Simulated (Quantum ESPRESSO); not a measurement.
# LiBr (Fm-3m) in Quantum ESPRESSO: notebook

The runs below take LiBr through single point, equation of state, with PBEsol.

All numbers are computed with Quantum ESPRESSO 7.5; they aren't measurements. Logs are shortened: lines on timing, memory, paths and dates and some standing lists are left out, and cuts for length are marked.

## (1) Starting point

The structure is cubic, space group Fm-3m (No. 225). Conventional cell: a = 5.501 Å, b = 5.501 Å, c = 5.501 Å, α = 90.00°, β = 90.00°, γ = 90.00°. Around Br (site symmetry m-3m) lie 6 Li at 2.75 Å. Li (site symmetry m-3m) is surrounded by 6 Br at 2.75 Å.

## (2) Single point, PBEsol, 19.56 Å³/atom

The input, pw.in:

```
&CONTROL
  calculation = 'scf'
  prefix = 'pwscf'
  outdir = './tmp'
  pseudo_dir = './pseudo'
  tstress = .true.
  disk_io = 'nowf'
/
&SYSTEM
  ibrav = 0
  nat = 2
  ntyp = 2
  ecutwfc = 45
  ecutrho = 360
  nbnd = 10
  occupations = 'smearing'
  smearing = 'fd'
  degauss = 0.00367493
/
&ELECTRONS
  conv_thr = 4d-10
  electron_maxstep = 120
  mixing_beta = 0.5
/
ATOMIC_SPECIES
Br    79.9040 br_pbesol_v1.4.uspp.F.UPF
Li     6.9400 li_pbesol_v1.4.uspp.F.UPF
CELL_PARAMETERS angstrom
   0.0000000000    2.6944985299    2.6944985299
   2.6944985299    0.0000000000    2.6944985299
   2.6944985299    2.6944985299    0.0000000000
ATOMIC_POSITIONS crystal
Br     0.5000000000    0.5000000000    0.5000000000
Li     0.0000000000    0.0000000000    0.0000000000
K_POINTS automatic
8 8 8 0 0 0
```

Potentials or basis: GBRV 1.5 PBEsol.

The run is started by

```bash
$ OMP_NUM_THREADS=1 mpirun -n 2 pw.x -nk 2 -in pw.in > pw.out
```

pw.out:

```text
This program is part of the open-source Quantum ESPRESSO suite
     for quantum simulation of materials; please cite
[... 13 lines left out ...]
     --------------------
     sticks:   dense  smooth     PW     G-vecs:    dense   smooth      PW
     Sum        1285     649    199                30467    10849    1893

     Using Slab Decomposition

     bravais-lattice index     =            0
     lattice parameter (alat)  =       7.2010  a.u.
     unit-cell volume          =     264.0344 (a.u.)^3
     number of atoms/cell      =            2
     number of atomic types    =            2
     number of electrons       =        10.00
     number of Kohn-Sham states=           10
     kinetic-energy cutoff     =      45.0000  Ry
     charge density cutoff     =     360.0000  Ry
     scf convergence threshold =      4.0E-10
     mixing beta               =       0.5000
     number of iterations used =            8  plain     mixing
     Exchange-correlation= SLA  PW   PSX  PSC
                           (   1   4  10   8   0   0   0)

     celldm(1)=   7.200984  celldm(2)=   0.000000  celldm(3)=   0.000000
     celldm(4)=   0.000000  celldm(5)=   0.000000  celldm(6)=   0.000000

     crystal axes: (cart. coord. in units of alat)
               a(1) = (   0.000000   0.707107   0.707107 )
               a(2) = (   0.707107   0.000000   0.707107 )
               a(3) = (   0.707107   0.707107   0.000000 )

     reciprocal axes: (cart. coord. in units 2 pi/alat)
               b(1) = ( -0.707107  0.707107  0.707107 )
               b(2) = (  0.707107 -0.707107  0.707107 )
               b(3) = (  0.707107  0.707107 -0.707107 )

     PseudoPot. # 1 for Br read from file:
     br_pbesol_v1.4.uspp.F.UPF
     Pseudo is Ultrasoft + core correction, Zval =  7.0
     Generated by new atomic code, or converted to UPF format
     Using radial grid of  879 points,  6 beta functions with:
                l(1) =   0
                l(2) =   0
                l(3) =   1
                l(4) =   1
                l(5) =   2
                l(6) =   2
     Q(r) pseudized with  8 coefficients,  rinner =    1.200   1.200   1.200
                                                       1.200   1.200

     PseudoPot. # 2 for Li read from file:
     li_pbesol_v1.4.uspp.F.UPF
     Pseudo is Ultrasoft, Zval =  3.0
     Generated by new atomic code, or converted to UPF format
     Using radial grid of  751 points,  5 beta functions with:
                l(1) =   0
                l(2) =   0
                l(3) =   0
                l(4) =   1
                l(5) =   1
     Q(r) pseudized with 10 coefficients,  rinner =    1.150   1.150   1.150

     atomic species   valence    mass     pseudopotential
     Br                7.00    79.90400     Br( 1.00)
     Li                3.00     6.94000     Li( 1.00)

     48 Sym. Ops., with inversion, found

   Cartesian axes

     site n.     atom                  positions (alat units)
         1        Br     tau(   1) = (   0.7071068   0.7071068   0.7071068  )
         2        Li     tau(   2) = (   0.0000000   0.0000000   0.0000000  )

     number of k points=    29  Fermi-Dirac smearing, width (Ry)=  0.0037
                       cart. coord. in units 2pi/alat
        k(    1) = (   0.0000000   0.0000000   0.0000000), wk =   0.0039062
        k(    2) = (   0.0883883   0.0883883  -0.0883883), wk =   0.0312500
        k(    3) = (   0.1767767   0.1767767  -0.1767767), wk =   0.0312500
        k(    4) = (   0.2651650   0.2651650  -0.2651650), wk =   0.0312500
        k(    5) = (  -0.3535534  -0.3535534   0.3535534), wk =   0.0156250
        k(    6) = (   0.1767767   0.0000000   0.0000000), wk =   0.0234375
        k(    7) = (   0.2651650   0.0883883  -0.0883883), wk =   0.0937500
        k(    8) = (   0.3535534   0.1767767  -0.1767767), wk =   0.0937500
        k(    9) = (  -0.2651650  -0.4419417   0.4419417), wk =   0.0937500
        k(   10) = (  -0.1767767  -0.3535534   0.3535534), wk =   0.0937500
        k(   11) = (  -0.0883883  -0.2651650   0.2651650), wk =   0.0937500
        k(   12) = (   0.0000000  -0.1767767   0.1767767), wk =   0.0468750
        k(   13) = (   0.3535534   0.0000000   0.0000000), wk =   0.0234375
        k(   14) = (   0.4419417   0.0883883  -0.0883883), wk =   0.0937500
        k(   15) = (  -0.1767767  -0.5303301   0.5303301), wk =   0.0937500
        k(   16) = (  -0.0883883  -0.4419417   0.4419417), wk =   0.0937500
        k(   17) = (   0.0000000  -0.3535534   0.3535534), wk =   0.0468750
        k(   18) = (   0.5303301  -0.0000000   0.0000000), wk =   0.0234375
        k(   19) = (  -0.0883883  -0.6187184   0.6187184), wk =   0.0937500
        k(   20) = (   0.0000000  -0.5303301   0.5303301), wk =   0.0468750
        k(   21) = (  -0.7071068   0.0000000   0.0000000), wk =   0.0117188
        k(   22) = (   0.3535534   0.1767767   0.0000000), wk =   0.0937500
        k(   23) = (  -0.2651650  -0.4419417   0.6187184), wk =   0.1875000
        k(   24) = (  -0.1767767  -0.3535534   0.5303301), wk =   0.0937500
        k(   25) = (  -0.1767767  -0.5303301   0.7071068), wk =   0.0937500
        k(   26) = (  -0.0883883  -0.4419417   0.6187184), wk =   0.1875000
        k(   27) = (   0.0000000  -0.3535534   0.5303301), wk =   0.0937500
        k(   28) = (  -0.7071068   0.1767767  -0.0000000), wk =   0.0468750
        k(   29) = (  -0.7071068   0.3535534   0.0000000), wk =   0.0234375

     Dense  grid:    30467 G-vectors     FFT dimensions: (  45,  45,  45)

     Smooth grid:    10849 G-vectors     FFT dimensions: (  32,  32,  32)

     Initial potential from superposition of free atoms

     starting charge       9.5492, renormalised to      10.0000
     Starting wfcs are    9 randomized atomic wfcs +    1 random wfcs

     Self-consistent Calculation

     iteration #  1     ecut=    45.00 Ry     beta= 0.50
     Davidson diagonalization with overlap
     ethr =  1.00E-02,  avg # of iterations =  7.9

     Threshold (ethr) on eigenvalues was too large:
     Diagonalizing with lowered threshold

     Davidson diagonalization with overlap
     ethr =  1.69E-04,  avg # of iterations =  7.8

     total energy              =     -55.11200172 Ry
     estimated scf accuracy    <       0.01855662 Ry

     iteration #  2     ecut=    45.00 Ry     beta= 0.50
     Davidson diagonalization with overlap
     ethr =  1.86E-04,  avg # of iterations =  1.0

     total energy              =     -55.11066906 Ry
     estimated scf accuracy    <       0.00302304 Ry

     iteration #  3     ecut=    45.00 Ry     beta= 0.50
     Davidson diagonalization with overlap
     ethr =  3.02E-05,  avg # of iterations =  4.2

     total energy              =     -55.11100386 Ry
     estimated scf accuracy    <       0.00004604 Ry

     iteration #  4     ecut=    45.00 Ry     beta= 0.50
     Davidson diagonalization with overlap
     c_bands:  1 eigenvalues not converged
     ethr =  4.60E-07,  avg # of iterations =  9.2

     total energy              =     -55.11110877 Ry
     estimated scf accuracy    <       0.00001069 Ry

     iteration #  5     ecut=    45.00 Ry     beta= 0.50
     Davidson diagonalization with overlap
     ethr =  1.07E-07,  avg # of iterations =  2.4

     total energy              =     -55.11110749 Ry
     estimated scf accuracy    <       0.00000836 Ry

     iteration #  6     ecut=    45.00 Ry     beta= 0.50
     Davidson diagonalization with overlap
     ethr =  8.36E-08,  avg # of iterations =  1.8

     total energy              =     -55.11110870 Ry
     estimated scf accuracy    <       0.00000010 Ry

     iteration #  7     ecut=    45.00 Ry     beta= 0.50
     Davidson diagonalization with overlap
     ethr =  9.94E-10,  avg # of iterations =  8.1

     total energy              =     -55.11110930 Ry
     estimated scf accuracy    <       0.00000004 Ry

     iteration #  8     ecut=    45.00 Ry     beta= 0.50
     Davidson diagonalization with overlap
     ethr =  3.75E-10,  avg # of iterations =  2.7

     total energy              =     -55.11110930 Ry
     estimated scf accuracy    <       0.00000002 Ry

     iteration #  9     ecut=    45.00 Ry     beta= 0.50
     Davidson diagonalization with overlap
     ethr =  2.50E-10,  avg # of iterations =  1.9

     total energy              =     -55.11110930 Ry
     estimated scf accuracy    <          1.3E-09 Ry

     iteration # 10     ecut=    45.00 Ry     beta= 0.50
     Davidson diagonalization with overlap
     ethr =  1.33E-11,  avg # of iterations =  7.1

     End of self-consistent calculation

          k = 0.0000 0.0000 0.0000 (  1363 PWs)   bands (ev):

   -41.1417 -11.2122   2.4693   2.4693   2.4693   7.5113  12.9211  14.9463
    14.9463  14.9463

          k = 0.0884 0.0884-0.0884 (  1357 PWs)   bands (ev):

   -41.1414 -11.1387   1.8161   2.4209   2.4209   8.0569  12.1877  12.8018
    12.8018  13.9570

          k = 0.1768 0.1768-0.1768 (  1351 PWs)   bands (ev):

   -41.1409 -10.9513   0.6085   2.3116   2.3116   8.4517  11.6597  11.6597
    12.3422  14.9048

          k = 0.2652 0.2652-0.2652 (  1350 PWs)   bands (ev):

   -41.1403 -10.7476  -0.3618   2.2118   2.2118   8.1413  10.8060  10.8060
    13.8399  16.1426

          k =-0.3536-0.3536 0.3536 (  1350 PWs)   bands (ev):

   -41.1401 -10.6575  -0.7265   2.1730   2.1730   7.9602  10.5118  10.5118
    14.7542  16.6560

          k = 0.1768 0.0000 0.0000 (  1355 PWs)   bands (ev):

   -41.1414 -11.1134   1.8752   2.2485   2.2485   8.3646  11.8715  12.3326
    13.0619  13.0619

          k = 0.2652 0.0884-0.0884 (  1346 PWs)   bands (ev):

   -41.1409 -10.9618   0.9338   2.0589   2.1337   9.0896  11.1960  11.4137
    12.6898  13.8035

          k = 0.3536 0.1768-0.1768 (  1339 PWs)   bands (ev):

   -41.1403 -10.7588  -0.0573   1.9170   1.9601   8.9490  10.5373  11.7253
    12.4569  15.1497

          k =-0.2652-0.4419 0.4419 (  1350 PWs)   bands (ev):

   -41.1400 -10.6259  -0.5890   1.6856   1.9997   8.6499  10.3993  11.0344
    14.0276  16.1980

          k =-0.1768-0.3536 0.3536 (  1359 PWs)   bands (ev):

   -41.1401 -10.6570  -0.4621   1.5757   2.1565   8.6760  10.7334  10.8331
    13.7838  16.5350

          k =-0.0884-0.2652 0.2652 (  1348 PWs)   bands (ev):

   -41.1405 -10.8289   0.2614   1.6623   2.3488   8.9454  11.1851  11.3532
    12.3391  14.6407

          k = 0.0000-0.1768 0.1768 (  1365 PWs)   bands (ev):

   -41.1411 -11.0261   1.2148   1.9919   2.4633   8.6955  11.5992  12.0727
    12.3853  13.5281

          k = 0.3536 0.0000 0.0000 (  1331 PWs)   bands (ev):

   -41.1406 -10.8550   0.6989   1.7694   1.7694   9.7974  10.5024  10.9022
    13.6682  13.6682

          k = 0.4419 0.0884-0.0884 (  1345 PWs)   bands (ev):

   -41.1402 -10.6839   0.0419   1.4440   1.6019   9.5076  10.3872  11.4461
    13.3092  14.6491

          k =-0.1768-0.5303 0.5303 (  1348 PWs)   bands (ev):

   -41.1398 -10.5468  -0.3544   0.9545   1.6296   9.2102  10.9128  12.3218
    12.4024  15.5365

          k =-0.0884-0.4419 0.4419 (  1339 PWs)   bands (ev):

   -41.1398 -10.5349  -0.2706   0.5915   1.8415   9.1906  11.3798  11.6764
    13.0886  15.7853

          k = 0.0000-0.3536 0.3536 (  1340 PWs)   bands (ev):

   -41.1401 -10.6565   0.0399   0.7943   2.1402   9.3551  11.2472  11.6872
    12.0546  15.3204

          k = 0.5303-0.0000 0.0000 (  1359 PWs)   bands (ev):

   -41.1399 -10.5615  -0.3408   1.3489   1.3489   9.0290   9.6147  13.0349
    14.6448  14.6448

          k =-0.0884-0.6187 0.6187 (  1343 PWs)   bands (ev):

   -41.1396 -10.4630  -0.5610   0.9817   1.3096   8.9449   9.8892  13.5301
    14.1550  15.1987

          k = 0.0000-0.5303 0.5303 (  1350 PWs)   bands (ev):

   -41.1396 -10.4522  -0.3266   0.3980   1.4987   9.0386  11.2324  12.9177
    13.2800  14.7488

          k =-0.7071 0.0000 0.0000 (  1362 PWs)   bands (ev):

   -41.1396 -10.4269  -0.7573   1.1882   1.1882   8.7125   9.3131  14.4777
    15.2539  15.2539

          k = 0.3536 0.1768 0.0000 (  1343 PWs)   bands (ev):

   -41.1405 -10.7992   0.3861   1.4476   2.0699   9.8020  10.6169  10.9649
    12.8476  14.1262

          k =-0.2652-0.4419 0.6187 (  1346 PWs)   bands (ev):

   -41.1400 -10.6247  -0.1807   1.0533   1.8842   9.6676  10.3932  11.6262
    12.7268  15.3826

          k =-0.1768-0.3536 0.5303 (  1356 PWs)   bands (ev):

   -41.1398 -10.5485  -0.4274   0.9459   1.7794   9.4883  10.3568  11.7518
    13.4050  16.2138

          k =-0.1768-0.5303 0.7071 (  1339 PWs)   bands (ev):

   -41.1398 -10.5450  -0.2713   0.9806   1.4492   9.5291  10.3544  11.7555
    13.8531  15.0269

          k =-0.0884-0.4419 0.6187 (  1347 PWs)   bands (ev):

   -41.1396 -10.4669  -0.2556   0.4604   1.3965   9.6756  11.1929  11.7799
    13.1062  15.6280

          k = 0.0000-0.3536 0.5303 (  1342 PWs)   bands (ev):

   -41.1397 -10.5015  -0.0298   0.2557   1.5998   9.8771  10.9542  11.9517
    12.7699  16.1797

          k =-0.7071 0.1768-0.0000 (  1350 PWs)   bands (ev):

   -41.1396 -10.4300  -0.5398   0.8043   1.1897   9.2556  10.1208  13.2769
    13.7406  15.6216

          k =-0.7071 0.3536 0.0000 (  1348 PWs)   bands (ev):

   -41.1396 -10.4332   0.0561   0.0561   1.1912  10.6296  11.0780  11.9628
    11.9628  16.7927

     the Fermi energy is     6.2425 ev

!    total energy              =     -55.11110931 Ry
     estimated scf accuracy    <          2.1E-11 Ry
     smearing contrib. (-TS)   =      -0.00000000 Ry
     internal energy E=F+TS    =     -55.11110931 Ry

     The total energy is F=E-TS. E is the sum of the following terms:
     one-electron contribution =      -7.75838274 Ry
     hartree contribution      =       6.31939019 Ry
     xc contribution           =     -23.06537183 Ry
     ewald contribution        =     -30.60674492 Ry

     convergence has been achieved in  10 iterations

     Computing stress (Cartesian axis) and pressure

          total   stress  (Ry/bohr**3)                   (kbar)     P=        3.46
   0.00002355   0.00000000   0.00000000            3.46        0.00        0.00
   0.00000000   0.00002355  -0.00000000            0.00        3.46       -0.00
   0.00000000  -0.00000000   0.00002355            0.00       -0.00        3.46

=------------------------------------------------------------------------------=
   JOB DONE.
=------------------------------------------------------------------------------=
```

Run time: 8.3 s. Hardware: 2 MPI ranks of Intel Xeon Platinum 8259CL at 2.50GHz (Skylake/Cascade Lake), shared host; peak memory 0.24 GiB.

Results:

```yaml
Free_energy: -749.8248 eV
Pressure: 0.3 GPa
Band_gap_on_the_k_mesh: 5.04 eV, direct
```

## (3) Single point, PBEsol, 19.98 Å³/atom

pw.in, as its differences from that of step 2:

```diff
@@ -28,5 +28,5 @@
 CELL_PARAMETERS angstrom
-   0.0000000000    2.6944985299    2.6944985299
-   2.6944985299    0.0000000000    2.6944985299
-   2.6944985299    2.6944985299    0.0000000000
+   0.0000000000    2.7134744969    2.7134744969
+   2.7134744969    0.0000000000    2.7134744969
+   2.7134744969    2.7134744969    0.0000000000
 ATOMIC_POSITIONS crystal
```

Potentials or basis: GBRV 1.5 PBEsol.

The run is started by

```bash
$ OMP_NUM_THREADS=1 mpirun -n 2 pw.x -nk 2 -in pw.in > pw.out
```

Run time: 9.2 s. Hardware: 2 MPI ranks of Intel Xeon Platinum 8259CL at 2.50GHz (Skylake/Cascade Lake), shared host; peak memory 0.24 GiB.

Results (log left out):

* Free energy: -749.8251 eV
* Pressure: -0.3 GPa
* Band gap on the k mesh: 4.94 eV, direct

## (4) Single point, PBEsol, 20.40 Å³/atom

pw.in, as its differences from that of step 3:

```diff
@@ -28,5 +28,5 @@
 CELL_PARAMETERS angstrom
-   0.0000000000    2.7134744969    2.7134744969
-   2.7134744969    0.0000000000    2.7134744969
-   2.7134744969    2.7134744969    0.0000000000
+   0.0000000000    2.7321887055    2.7321887055
+   2.7321887055    0.0000000000    2.7321887055
+   2.7321887055    2.7321887055    0.0000000000
 ATOMIC_POSITIONS crystal
```

The run is started by

```bash
$ OMP_NUM_THREADS=1 mpirun -n 2 pw.x -nk 2 -in pw.in > pw.out
```

It took 8 s on 2 MPI ranks of Intel Xeon Platinum 8259CL at 2.50GHz (Skylake/Cascade Lake), shared host; peak memory 0.24 GiB.

The run converged. Its results:

| Quantity | Value |
| --- | --- |
| Free energy | -749.8223 eV |
| Pressure | -0.8 GPa |
| Band gap on the k mesh | 4.85 eV, direct |

## (5) Single point, PBEsol, 20.81 Å³/atom

pw.in, as its differences from that of step 4:

```diff
@@ -28,5 +28,5 @@
 CELL_PARAMETERS angstrom
-   0.0000000000    2.7321887055    2.7321887055
-   2.7321887055    0.0000000000    2.7321887055
-   2.7321887055    2.7321887055    0.0000000000
+   0.0000000000    2.7506500000    2.7506500000
+   2.7506500000    0.0000000000    2.7506500000
+   2.7506500000    2.7506500000    0.0000000000
 ATOMIC_POSITIONS crystal
```

The run is started by

```bash
$ OMP_NUM_THREADS=1 mpirun -n 2 pw.x -nk 2 -in pw.in > pw.out
```

Run time: 8 s. Hardware: 2 MPI ranks of Intel Xeon Platinum 8259CL at 2.50GHz (Skylake/Cascade Lake), shared host; peak memory 0.24 GiB.

Results (log left out):

| Quantity | Value |
| --- | --- |
| Free energy | -749.8169 eV |
| Pressure | -1.3 GPa |
| Band gap on the k mesh | 4.76 eV, direct |

## (6) Single point, PBEsol, 21.23 Å³/atom

pw.in, as its differences from that of step 5:

```diff
@@ -28,5 +28,5 @@
 CELL_PARAMETERS angstrom
-   0.0000000000    2.7506500000    2.7506500000
-   2.7506500000    0.0000000000    2.7506500000
-   2.7506500000    2.7506500000    0.0000000000
+   0.0000000000    2.7688667561    2.7688667561
+   2.7688667561    0.0000000000    2.7688667561
+   2.7688667561    2.7688667561    0.0000000000
 ATOMIC_POSITIONS crystal
```

Potentials or basis: GBRV 1.5 PBEsol.

The run is started by

```bash
$ OMP_NUM_THREADS=1 mpirun -n 2 pw.x -nk 2 -in pw.in > pw.out
```

Wall time 8.6 s (2 MPI ranks of Intel Xeon Platinum 8259CL at 2.50GHz (Skylake/Cascade Lake), shared host); peak memory 0.24 GiB.

It converged, with:

* Free energy: -749.8090 eV
* Pressure: -1.7 GPa
* Band gap on the k mesh: 4.68 eV, direct

## (7) Single point, PBEsol, 21.64 Å³/atom

pw.in, as its differences from that of step 6:

```diff
@@ -28,5 +28,5 @@
 CELL_PARAMETERS angstrom
-   0.0000000000    2.7688667561    2.7688667561
-   2.7688667561    0.0000000000    2.7688667561
-   2.7688667561    2.7688667561    0.0000000000
+   0.0000000000    2.7868469141    2.7868469141
+   2.7868469141    0.0000000000    2.7868469141
+   2.7868469141    2.7868469141    0.0000000000
 ATOMIC_POSITIONS crystal
```

The run is started by

```bash
$ OMP_NUM_THREADS=1 mpirun -n 2 pw.x -nk 2 -in pw.in > pw.out
```

Wall time 12 s (2 MPI ranks of Intel Xeon Platinum 8259CL at 2.50GHz (Skylake/Cascade Lake), shared host); peak memory 0.24 GiB.

Results (log left out):

| Quantity | Value |
| --- | --- |
| Free energy | -749.7991 eV |
| Pressure | -2.1 GPa |
| Band gap on the k mesh | 4.60 eV, direct |

## (8) Single point, PBEsol, 22.06 Å³/atom

pw.in, as its differences from that of step 7:

```diff
@@ -28,5 +28,5 @@
 CELL_PARAMETERS angstrom
-   0.0000000000    2.7868469141    2.7868469141
-   2.7868469141    0.0000000000    2.7868469141
-   2.7868469141    2.7868469141    0.0000000000
+   0.0000000000    2.8045980100    2.8045980100
+   2.8045980100    0.0000000000    2.8045980100
+   2.8045980100    2.8045980100    0.0000000000
 ATOMIC_POSITIONS crystal
```

The run is started by

```bash
$ OMP_NUM_THREADS=1 mpirun -n 2 pw.x -nk 2 -in pw.in > pw.out
```

Wall time 11 s (2 MPI ranks of Intel Xeon Platinum 8259CL at 2.50GHz (Skylake/Cascade Lake), shared host); peak memory 0.26 GiB.

It converged, with:

```
Free energy            : -749.7872 eV
Pressure               : -2.5 GPa
Band gap on the k mesh : 4.53 eV, direct
```

## (9) Equation of state, PBEsol

Potentials or basis: GBRV 1.5 PBEsol.

No new run: the results of the series are fitted here.

What came out:

```yaml
Equilibrium_volume: 19.80 Å³/atom
Bulk_modulus: 29 GPa
Pressure_derivative_of_the_bulk_modulus: 4.4
```

Energy against volume, from the lowest point:
```csv
volume (Å³/atom),energy (meV/atom)
19.563,0.12
19.979,0.00
20.395,1.38
20.812,4.10
21.228,8.02
21.644,13.01
22.060,18.95
```
